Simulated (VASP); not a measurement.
# Nb4N3 (I4/mmm) in VASP: convergence with SIGMA

Aim: find how far SIGMA must go before the results for Nb4N3 settle, at PBE. This setting moves, with any that are tied to it; all else stays.

All numbers are computed with VASP 6.6.1; they aren't measurements. Logs are shortened: lines on timing, memory, paths and dates and some standing lists are left out, and cuts for length are marked.

## Step 1: The crystal as given

The structure is tetragonal, space group I4/mmm (No. 139). The conventional cell has a = 4.429 Å, b = 4.429 Å, c = 8.712 Å, α = 90.00°, β = 90.00°, γ = 90.00°. Nb (site symmetry mmm) is surrounded by 4 N at 2.18 to 2.21 Å. Around Nb (site symmetry 4mm) lie 5 N at 2.21 Å. Around N (site symmetry 4/mmm) lie 6 Nb at 2.21 Å. N (site symmetry -4m2) has 6 Nb at 2.18 to 2.21 Å as nearest neighbours.

The cell comes from a database or a generator and needn't be the stable form of this composition.

## Step 2: With SIGMA 0.3 eV

INCAR

```
  PREC = Accurate
  ENCUT = 520
  EDIFF = 1E-7
  ISMEAR = -1
  SIGMA = 0.3
  LREAL = False
  LASPH = True
  NELM = 80
  ALGO = Normal
  ISIF = 2
  LWAVE = False
  LCHARG = False
  GGA = PE
  NBANDS = 42
```

KPOINTS

```
Automatic mesh
0
Gamma
  9 9 9
```

POSCAR

```
Nb4N3
1.0
   -2.2146050000      2.2146050000      4.3559040000
    2.2146050000     -2.2146050000      4.3559040000
    2.2146050000      2.2146050000     -4.3559040000
Nb N
4 3
Direct
    0.5000000000      0.0000000000      0.5000000000
    0.2538780000      0.2538780000      0.0000000000
    0.7461220000      0.7461220000      0.0000000000
    0.0000000000      0.5000000000      0.5000000000
    0.0000000000      0.0000000000      0.0000000000
    0.7500000000      0.2500000000      0.5000000000
    0.2500000000      0.7500000000      0.5000000000
```

Potentials or basis: VASP PAW PBE potentials, release 64 (Nb_sv, N).

Started as:

```console
cat potpaw_PBE.64/Nb_sv/POTCAR potpaw_PBE.64/N/POTCAR > POTCAR
mpirun -np 1 vasp_std > vasp.out
```

OUTCAR:

```text
PREC = Accurate
   ENCUT = 520
   EDIFF = 1E-7
   ISMEAR = -1
   LREAL = False
   LASPH = True
   NELM = 80
   ISIF = 2
   GGA = PE

 Found     75 irreducible k-points:

 Following reciprocal coordinates:
            Coordinates               Weight
  0.000000  0.000000  0.000000      1.000000
  0.111111 -0.000000  0.000000      8.000000
  0.222222  0.000000 -0.000000      8.000000
  0.333333  0.000000  0.000000      8.000000
  0.444444  0.000000 -0.000000      8.000000
  0.111111  0.111111  0.000000      8.000000
   k-points           NKPTS =     75   k-points in BZ     NKDIM =     75   number of bands    NBANDS=     42
   number of dos      NEDOS =    301   number of ions     NIONS =      7
   total plane-waves  NPLWV =  64000
   dimension x,y,z NGX =    40 NGY =   40 NGZ =   40
   dimension x,y,z NGXF=    80 NGYF=   80 NGZF=   80
   ions per type =               4   3
   NGX,Y,Z   is equivalent  to a cutoff of  12.39, 12.39, 12.39 a.u.
   NGXF,Y,Z  is equivalent  to a cutoff of  24.79, 24.79, 24.79 a.u.
 SYSTEM =  unknown system
   PREC   = accura    normal or accurate (medium, high low for compatibility)
   ISTART =      0    job   : 0-new  1-cont  2-samecut
   ICHARG =      2    charge: 1-file 2-atom 10-const
   ISPIN  =      1    spin polarized calculation?
   LNONCOLLINEAR =      F non collinear calculations
   LSORBIT =      F    spin-orbit coupling
   LASPH  =      T    aspherical Exc in radial PAW
   ENCUT  =  520.0 eV  38.22 Ry    6.18 a.u.   9.98  9.98  9.98*2*pi/ulx,y,z
   NELM   =     80;   NELMIN=  2; NELMDL= -5     # of ELM steps
   EDIFF  = 0.1E-06   stopping-criterion for ELM
   LREAL  =      F    real-space projection
   EDIFFG = 0.1E-05   stopping-criterion for IOM
   NSW    =      0    number of steps for IOM
   IBRION =     -1    ionic relax: 0-MD 1-quasi-New 2-CG
   NFREE  =      0    steps in history (QN), initial steepest desc. (CG)
   ISIF   =      2    stress and relaxation
   ISYM   =      2    0-nonsym 1-usesym 2-fastsym
   POTIM  = 0.5000    time-step for ionic-motion
   TEBEG  =    0.0;   TEEND  =   0.0 temperature during run
   PSTRESS=    0.0 pullay stress
   NELECT =      67.0000    total number of electrons
   NUPDOWN=      -1.0000    fix difference up-down
   EMIN   =  10.00;   EMAX   =-10.00  energy-range for DOS
   EFERMI =   0.00;   METHOD = LEGACY
   ISMEAR =    -1;   SIGMA  =   0.30  broadening in eV -4-tet -1-fermi 0-gaus
   EFERMI_NEDOS =   21; number of points for ismear=-14 and -15
   IALGO  =     38    algorithm
   IMIX   =      4    mixing-type and parameters
     AMIX     =   0.40;   BMIX     =  1.00
     AMIX_MAG =   1.60;   BMIX_MAG =  1.00
  volume/ion in A,a.u.               =      12.21        82.38
  Fermi-wavevector in a.u.,A,eV,Ry     =   1.509580  2.852693 31.005391  2.278832
  Thomas-Fermi vector in A             =   2.619883
   LORBIT       =      0    0 simple, 1 ext, 2 COOP (PROOUT), +10 PAW based schemes
   GGA     = PE    functional components
   LHFCALC =     F    Hartree Fock is set to
   AEXX    =    0.0000 exact exchange contribution
   IVDW    =     0    specifies the selected vdW correction
   LEPSILON=     F    determine dielectric tensor
   LRPA    =     F    only Hartree local field effects (RPA)
 non-spin polarized calculation
  energy-cutoff  :      520.00
  volume of cell :       85.45
 maximum number of plane-waves:      2318
   NGX = 19   NGY = 19   NGZ = 19

 number of electron      67.0000003 magnetization

 Free energy of the ion-electron system (eV)
  ---------------------------------------------------
  ext. energy  EPLUGINS =         0.00000000
  ---------------------------------------------------
  free energy    TOTEN  =       -73.46275170 eV

  energy without entropy =      -72.49243380  energy(sigma->0) =      -72.97759275

 E-fermi :  12.4585     XC(G=0): -12.9260

 val. band max:       12.4504162253   @ k =   0.3333   0.1111   0.1111
 cond. band min:      12.4702610266   @ k =  -0.1111   0.4444   0.1111
 fundamental gap:      0.0198448013
 Fermi energy:        12.4584655278

 k-point     1 :       0.0000    0.0000    0.0000
  band No.  band energies     occupation
      1     -43.4689      2.00000
      2     -43.3718      2.00000
      3     -42.9865      2.00000
      4     -42.9266      2.00000
      5     -19.8190      2.00000
      6     -19.8190      2.00000
[... 34 lines left out ...]
     41      15.2881      0.00016
     42      15.5167      0.00007

 k-point     2 :       0.1111   -0.0000    0.0000
  band No.  band energies     occupation
      1     -43.4651      2.00000
      2     -43.3742      2.00000
      3     -42.9856      2.00000
      4     -42.9289      2.00000
      5     -19.8344      2.00000
      6     -19.8106      2.00000
[... 34 lines left out ...]
     41      15.1738      0.00023
     42      15.4305      0.00010

 k-point     3 :       0.2222    0.0000   -0.0000
  band No.  band energies     occupation
      1     -43.4546      2.00000
      2     -43.3812      2.00000
      3     -42.9825      2.00000
      4     -42.9354      2.00000
      5     -19.8578      2.00000
      6     -19.7853      2.00000
[... 34 lines left out ...]
     41      15.1141      0.00029
     42      15.5149      0.00008

 k-point     4 :       0.3333    0.0000    0.0000
  band No.  band energies     occupation
      1     -43.4396      2.00000
      2     -43.3922      2.00000
      3     -42.9767      2.00000
      4     -42.9453      2.00000
      5     -19.8532      2.00000
      6     -19.7442      2.00000
[... 34 lines left out ...]
     41      15.0777      0.00032
     42      15.2407      0.00019

 k-point     5 :       0.4444    0.0000   -0.0000
  band No.  band energies     occupation
      1     -43.4227      2.00000
      2     -43.4064      2.00000
      3     -42.9679      2.00000
      4     -42.9568      2.00000
      5     -19.8081      2.00000
      6     -19.7381      2.00000
[... 34 lines left out ...]
     41      15.0487      0.00036
     42      15.0701      0.00033

 k-point     6 :       0.1111    0.1111    0.0000
  band No.  band energies     occupation
      1     -43.4608      2.00000
      2     -43.3765      2.00000
      3     -42.9855      2.00000
      4     -42.9311      2.00000
      5     -19.8773      2.00000
      6     -19.7827      2.00000
[... 34 lines left out ...]
     41      15.3420      0.00013
     42      15.3652      0.00012

 [... further k-points ...]
[... 5 lines left out ...]
  --------------------------------------------------------------------------------------
  -------------------------------------------------------------------------------------
  Total       -2.2963922     -2.2963922     -2.3111256      0.0000000     -0.0000000      0.0000000
  in kB      -43.0552187    -43.0552187    -43.3314558      0.0000000     -0.0000000      0.0000000
  external PRESSURE =     -43.1472977 kB  Pullay stress =       0.0000000 kB

 VOLUME and BASIS-vectors are now :
 -----------------------------------------------------------------------------
  energy-cutoff  :      520.00
  volume of cell :       85.45
      direct lattice vectors                 reciprocal lattice vectors
    -2.214605000  2.214605000  4.355904000     0.000000000  0.225773896  0.114786735
     2.214605000 -2.214605000  4.355904000     0.225773896  0.000000000  0.114786735
     2.214605000  2.214605000 -4.355904000     0.225773896  0.225773896  0.000000000

 POSITION                                       TOTAL-FORCE (eV/Angst)
 -----------------------------------------------------------------------------------
      0.00000      2.21461      0.00000        -0.000000     -0.000000      0.000000
      0.00000      0.00000      2.21174         0.000000      0.000000     -0.112497
      0.00000      0.00000      6.50007        -0.000000     -0.000000      0.112497
      2.21461      0.00000      0.00000        -0.000000     -0.000000      0.000000
      0.00000      0.00000      0.00000        -0.000000     -0.000000      0.000000
      0.00000      2.21460      2.17795        -0.000000     -0.000000      0.000000
      2.21460      0.00000      2.17795        -0.000000     -0.000000     -0.000000
 -----------------------------------------------------------------------------------
    total drift:                               -0.000000     -0.000000      0.000000

  FREE ENERGIE OF THE ION-ELECTRON SYSTEM (eV)
  ---------------------------------------------------
  free  energy   TOTEN  =       -73.4627516985 eV

  energy  without entropy=      -72.4924338031  energy(sigma->0) =      -72.97759275
```

Wall time 7.4 min (1 thread of Intel Xeon Platinum 8559C (Emerald Rapids), shared host); peak memory 0.37 GiB.

What came out:

| Item | Value |
| --- | --- |
| Free energy | -73.4628 eV |
| Pressure | -4.3 GPa |
| Largest force | 0.112 eV/Å |
| Band gap on the k mesh | none (metal or under the smearing width) |

## Step 3: With SIGMA 0.2 eV

INCAR, as its differences from that of step 2:

```diff
@@ -4,3 +4,3 @@
   ISMEAR = -1
-  SIGMA = 0.3
+  SIGMA = 0.2
   LREAL = False
```

KPOINTS is that of step 2.

POSCAR is that of step 2.

Potentials or basis: VASP PAW PBE potentials, release 64 (Nb_sv, N).

Started as:

```console
cat potpaw_PBE.64/Nb_sv/POTCAR potpaw_PBE.64/N/POTCAR > POTCAR
mpirun -np 1 vasp_std > vasp.out
```

Wall time 5.1 min (1 thread of Intel Xeon Platinum 8559C (Emerald Rapids), shared host); peak memory 0.36 GiB.

What came out:

| Item | Value |
| --- | --- |
| Free energy | -73.2029 eV |
| Pressure | -5.1 GPa |
| Largest force | 0.078 eV/Å |
| Band gap on the k mesh | none (metal or under the smearing width) |

## Step 4: With SIGMA 0.15 eV

INCAR, as its differences from that of step 3:

```diff
@@ -4,3 +4,3 @@
   ISMEAR = -1
-  SIGMA = 0.2
+  SIGMA = 0.15
   LREAL = False
```

KPOINTS is that of step 3.

POSCAR is that of step 3.

Started as:

```console
cat potpaw_PBE.64/Nb_sv/POTCAR potpaw_PBE.64/N/POTCAR > POTCAR
mpirun -np 1 vasp_std > vasp.out
```

It took 5.2 min on 1 thread of Intel Xeon Platinum 8559C (Emerald Rapids), shared host; peak memory 0.36 GiB.

Results:

* Free energy: -73.1171 eV
* Pressure: -5.3 GPa
* Largest force: 0.063 eV/Å
* Band gap on the k mesh: none (metal or under the smearing width)

## Step 5: With SIGMA 0.1 eV

INCAR, as its differences from that of step 4:

```diff
@@ -4,3 +4,3 @@
   ISMEAR = -1
-  SIGMA = 0.15
+  SIGMA = 0.1
   LREAL = False
```

KPOINTS is that of step 4.

POSCAR is that of step 4.

Started as:

```console
cat potpaw_PBE.64/Nb_sv/POTCAR potpaw_PBE.64/N/POTCAR > POTCAR
mpirun -np 1 vasp_std > vasp.out
```

Run time: 5.7 min. Hardware: 1 thread of Intel Xeon Platinum 8559C (Emerald Rapids), shared host; peak memory 0.36 GiB.

What came out:

- Free energy: -73.0574 eV
- Pressure: -5.4 GPa
- Largest force: 0.049 eV/Å
- Band gap on the k mesh: none (metal or under the smearing width)

## Step 6: With SIGMA 0.05 eV

INCAR, as its differences from that of step 5:

```diff
@@ -4,3 +4,3 @@
   ISMEAR = -1
-  SIGMA = 0.1
+  SIGMA = 0.05
   LREAL = False
```

KPOINTS is that of step 5.

POSCAR is that of step 5.

Potentials or basis: VASP PAW PBE potentials, release 64 (Nb_sv, N).

Started as:

```console
cat potpaw_PBE.64/Nb_sv/POTCAR potpaw_PBE.64/N/POTCAR > POTCAR
mpirun -np 1 vasp_std > vasp.out
```

Run time: 5.5 min. Hardware: 1 thread of Intel Xeon Platinum 8559C (Emerald Rapids), shared host; peak memory 0.37 GiB.

What came out:

```
Free energy            : -73.0228 eV
Pressure               : -5.5 GPa
Largest force          : 0.025 eV/Å
Band gap on the k mesh : none (metal or under the smearing width)
```

## Step 7: With SIGMA 0.02 eV

INCAR, as its differences from that of step 6:

```diff
@@ -4,3 +4,3 @@
   ISMEAR = -1
-  SIGMA = 0.05
+  SIGMA = 0.02
   LREAL = False
```

KPOINTS is that of step 6.

POSCAR is that of step 6.

Started as:

```console
cat potpaw_PBE.64/Nb_sv/POTCAR potpaw_PBE.64/N/POTCAR > POTCAR
mpirun -np 1 vasp_std > vasp.out
```

Run time: 5.5 min. Hardware: 1 thread of Intel Xeon Platinum 8559C (Emerald Rapids), shared host; peak memory 0.37 GiB.

What came out:

```yaml
Free_energy: -73.0140 eV
Pressure: -5.5 GPa
Band_gap_on_the_k_mesh: none (metal or under the smearing width)
```

## Step 8: With SIGMA 0.01 eV

INCAR, as its differences from that of step 7:

```diff
@@ -4,3 +4,3 @@
   ISMEAR = -1
-  SIGMA = 0.02
+  SIGMA = 0.01
   LREAL = False
```

KPOINTS is that of step 7.

POSCAR is that of step 7.

Started as:

```console
cat potpaw_PBE.64/Nb_sv/POTCAR potpaw_PBE.64/N/POTCAR > POTCAR
mpirun -np 1 vasp_std > vasp.out
```

Wall time 5.4 min (1 thread of Intel Xeon Platinum 8559C (Emerald Rapids), shared host); peak memory 0.36 GiB.

The run converged. Its results:

- Free energy: -73.0128 eV
- Pressure: -5.5 GPa
- Largest force: 0.007 eV/Å
- Band gap on the k mesh: none (metal or under the smearing width)

## Step 9: Summary

```
  SIGMA  energy less the tightest run, at zero smearing (meV/atom)  pressure (GPa)  largest force (eV/Å)  SCF cycles  CPU time (s)  peak memory (GiB)
 0.3 eV                                                       4.97           -4.31                 0.112          28           440               0.37
 0.2 eV                                                       1.25           -5.07                 0.078          17           310               0.36
0.15 eV                                                       0.57           -5.30                 0.063          17           310               0.36
 0.1 eV                                                       0.31           -5.45                 0.049          18           340               0.36
0.05 eV                                                       0.06           -5.53                 0.025          18           330               0.37
0.02 eV                                                       0.00           -5.54                 0.000          18           330               0.37
0.01 eV                                                       0.00           -5.54                 0.007          17           320               0.36
```

Against the tightest run, the energy stays within 1 meV/atom from 0.15 eV on; the pressure stays within 0.1 GPa from 0.1 eV on. Not settled before the last step: the largest force (to 0.005 eV/Å). Narrower smearing needs a denser k mesh, so at a fixed mesh the narrowest width isn't the most accurate. The tightest run that finished is the yardstick and may itself not be fully converged.
